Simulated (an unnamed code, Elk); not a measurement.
**HgPt: Fourier components of the all-electron density**

```yaml
crystal:
  lattice:
    - [3.02366, 0.00000, 0.00000]
    - [0.00000, 3.02366, 0.00000]
    - [0.00000, 0.00000, 3.98766]
  atoms:
    - { symbol: Hg, position: [0.00000, 0.00000, 0.00000] }
    - { symbol: Pt, position: [0.50000, 0.50000, 0.50000] }
```

Atom numbers follow the list: Hg1, Pt2.

The conventional cell has a = 3.024 Å, b = 3.024 Å, c = 3.988 Å, α = 90.00°, β = 90.00°, γ = 90.00°. Hg (atom 1) has 8 Pt at 2.92 Å and 4 Hg at 3.02 Å as nearest neighbours. Around Pt (atom 2) lie 8 Hg at 2.92 Å and 4 Pt at 3.02 Å.

The cell is the one relaxed in the Materials Project (mp-623), not relaxed further here; entries there can be hypothetical.

Spin–orbit coupling is left out, though it moves levels of the heavy atoms by tenths of an eV or more.

These are results of DFT, PBE, all-electron APW+lo, Dirac cores, scalar-relativistic bands in Elk 11.2.3 with local patches, not measurements.

The runs use a Γ-centred 11×11×8 k mesh, Fermi–Dirac smearing of 0.0816 eV, R·Kmax = 8 on the mean sphere radius, lmax = 10, no spin polarisation; the unnamed code's LAPW agrees with Elk's plain run of this crystal in finding no gap (where the two part, Elk's levels and gaps are left out).

|F| is in electrons for the cell listed above (2 atoms), for atoms at rest (no thermal factor, no anomalous dispersion); h k l refer to that cell's reciprocal vectors, one member of each set of equal d and |F|.

```
  h k l  count   d (Å)  sin θ/λ (1/Å)  F modulus (e)
  0 0 1      2  3.9877          0.125           1.78
  0 1 0      4  3.0237          0.165           1.82
 1 0 -1      8  2.4093          0.208         132.81
  1 1 0      4  2.1381          0.234         128.61
  0 0 2      2  1.9938          0.251         125.92
  1 1 1      8  1.8843          0.265           1.73
 0 1 -2      8  1.6645          0.300           1.68
  0 2 0      4  1.5118          0.331         114.29
 1 1 -2      8  1.4582          0.343              ?
  0 2 1      8  1.4136          0.354           1.52
 1 -2 0      8  1.3522          0.370           1.46
  0 0 3      2  1.3292          0.376           1.48
 2 1 -1     16  1.2806          0.390         106.45
 1 0 -3      8  1.2168          0.411         103.92
 2 0 -2      8  1.2047          0.415         103.41
  1 1 3      8  1.1288          0.443           1.35
 1 -2 2     16  1.1191          0.447           1.34
 2 -2 0      4  1.0690          0.468          97.40
 2 2 -1      8  1.0326          0.484           1.26
  3 0 0      4  1.0079          0.496           1.34
  2 0 3      8  0.9983          0.501           1.29
  0 0 4      2  0.9969          0.502              ?
  0 3 1      8  0.9772          0.512          92.67
 3 -1 0      8  0.9562          0.523          91.57
 2 1 -3     16  0.9479          0.527          91.11
  1 0 4      8  0.9468          0.528              ?
2 -2 -2      8  0.9421          0.531          90.82
 1 -3 1     16  0.9298          0.538           1.27
  1 1 4      8  0.9035          0.553          88.63
 3 0 -2      8  0.8995          0.556           1.27
```

Question: Fill in the row 1 0 4.

Answer: |F| = 1.24 e.

Question: Fill in the row 0 0 4.

Answer: |F| = 93.79 e.

Question: Fill in the row 1 1 -2.

Answer: |F| = 112.64 e.

Question: What is F(000)?

Answer: The number of electrons in the cell, 158.

Wall time of the runs with 2 atoms in the input: unnamed code, 43 s on one thread of Intel Xeon 6975P-C (Granite Rapids). Some hosts were shared with other jobs. The unnamed code was a development build.
